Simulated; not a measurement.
**ErBi: relaxation of cell and atoms with HSEsol**

The system is ErBi.

```xyz
2
Lattice="0.0000 3.0930 3.0930 3.0930 0.0000 3.0930 3.0930 3.0930 0.0000" Properties=species:S:1:pos:R:3 pbc="T T T"
Bi    0.0000    0.0000    0.0000
Er    3.0930    3.0930    3.0930
```

```yaml
Program: an electronic-structure code
Task: relaxation of cell and atoms
Functional: HSEsol
Potentials_or_basis: built-in PAW
Cutoff: "420 eV (not typed: the program's choice for these potentials)"
k_mesh: 4 × 4 × 4
Occupations: fermi-dirac, width 0.05 eV
Spin: collinear spin, ferromagnetic start
Starting_moments: "[0.0, 3.0] μB"
```

* Relaxed volume: 29.78 Å³/atom
* Relaxed cell: a = 4.383 Å, b = 4.383 Å, c = 4.383 Å, α = 60.00°, β = 60.00°, γ = 60.00°
* Space group after relaxing (to 0.05 Å): Fm-3m (No. 225)
* Energy gained by relaxing: 0.2 meV/atom
* Ionic steps: 4
* Pressure after relaxing: 0.0 GPa
* Band gap on the k mesh: none (metal or under the smearing width)
* Net moment: 3.00 μB per cell
* Absolute moment: 3.05 μB per cell
* Site moments: Bi -0.01; Er +3.02 μB

Step by step:
```tsv
step	energy change (eV)	largest force (eV/Å)	volume (Å³)
1	0.0000	0.0000	59.18
2	0.0000	0.0000	59.87
3	-0.0004	0.0000	59.55
4	-0.0005	0.0000	59.55
```

Final structure:
```cif
data_structure
_symmetry_space_group_name_H-M 'P 1'
_symmetry_Int_Tables_number 1
_cell_length_a 4.3834
_cell_length_b 4.3834
_cell_length_c 4.3834
_cell_angle_alpha 60.000
_cell_angle_beta 60.000
_cell_angle_gamma 60.000
_cell_volume 59.55
loop_
_atom_site_label
_atom_site_type_symbol
_atom_site_fract_x
_atom_site_fract_y
_atom_site_fract_z
_atom_site_occupancy
Bi1 Bi 0.00000 0.00000 0.00000 1
Er1 Er 0.50000 0.50000 0.50000 1
```

Levels at points of the mesh, in eV from the Fermi level:
Spin up:
```csv
k point,band 16,band 17,band 18,band 19,band 20,band 21,band 22
"(0.00, 0.00, 0.00)",-8.66,-8.66,0.88,0.88,0.88,1.36,1.36
"(0.00, 0.00, -0.50)",-8.63,-8.59,-5.41,-2.28,-2.28,3.31,3.31
"(0.00, -0.50, -0.50)",-8.64,-8.64,-3.80,-1.12,-1.12,-0.42,2.45
```
Spin down:
```tsv
k point	band 15	band 16	band 17	band 18	band 19	band 20
(0.00, 0.00, 0.00)	0.91	0.91	0.91	1.30	1.30	1.30
(0.00, 0.00, -0.50)	-5.35	-2.20	-2.20	1.20	1.20	1.30
(0.00, -0.50, -0.50)	-3.73	-1.19	-1.19	-0.27	1.21	1.40
```

Run time: 110 s on 2 threads of Arm Neoverse V1, with other jobs on the host, peak memory 0.93 GiB.

Caveat: the k mesh is coarse (spacing up to 0.44 Å⁻¹), so the values aren't converged, least of all with exact exchange; the magnetic or orbital state may not be the lowest; the plane-wave basis is chosen anew once the cell has moved, so the energies of steps on either side of that aren't comparable; spin-orbit coupling is left out, which moves the levels of the heavy elements; the PAW data sets come from PBE, with cores solved anew for the run's functional, which leaves a small shift of forces and pressure. The state reached can hang on the start; a lower one may exist.
